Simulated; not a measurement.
Runs of the program on La. Symmetry: P6_3/mmc, No. 194, hexagonal system. The conventional cell has a = 3.770 Å, b = 3.770 Å, c = 12.159 Å, α = 90.00°, β = 90.00°, γ = 120.00°. La (site symmetry -6m2) is surrounded by 12 La at 3.74 to 3.77 Å. La (site symmetry -3m) is surrounded by 12 La at 3.74 to 3.77 Å.

```tsv
level	pressure (GPa)
r2SCAN	-0.1
PBE	(a)
PBEsol	-2.3
LDA	-3.6
```

Alike in all rows: task band structure; potentials or basis all-electron LAPW, scalar-relativistic; no spin polarisation; cell as given; k mesh 8 × 8 × 3; cutoff (eV) 111; smearing fermi-dirac 0.05 eV; basis error allowed 0.002 eV/atom.

Q: Fill in the values left out.

A: (a) -0.2.

Not every run made on this cell is shown here.

Run times: 4 timed runs behind this (inputs of 4 atoms) took 19 to 32 s of wall time each, on 4 threads of AMD EPYC 7R43 (Zen 3). The hosts were shared with other jobs. The program was a development build.
